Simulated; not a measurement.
Runs of the program on Ge. It takes space group P6_3/mmc (No. 194, hexagonal). The conventional cell has a = 3.998 Å, b = 3.998 Å, c = 6.599 Å, α = 90.00°, β = 90.00°, γ = 120.00°. Around Ge (site symmetry 3m) lie 4 Ge at 2.45 to 2.47 Å. This isn't the form of Ge at room conditions, which is diamond.

```csv
task,level,cutoff (eV),pressure (GPa),V0 of scaled cells (Å³/atom),B0 (GPa)
equation of state,r2SCAN,-,-,(a),70
equation of state,PBEsol,-,-,(b),67
equation of state,LDA,-,-,22.18,70
band structure,LDA,291,-1.9,-,-
band structure,r2SCAN,291,0.0,-,-
band structure,PBEsol,291,0.0,-,-
```

Alike in all rows: potentials or basis all-electron LAPW, scalar-relativistic; no spin polarisation; cell as given; k mesh 8 × 8 × 4; smearing fermi-dirac 0.05 eV; basis error allowed 0.002 eV/atom.

Task: Estimate the missing entries.

Result: (a) 22.83; (b) 22.82.

Caveats: the cell was scaled at fixed shape and fractional positions, which overstates the stiffness of a crystal with free parameters, most of all of layers and chains (some runs).

Cost: 6 timed runs behind this (inputs of 4 atoms) took 24 s to 2.3 min of wall time each (median 77 s), on 2 threads of Arm Neoverse V1 or Arm Neoverse V2. The hosts were shared with other jobs. The program was a development build.
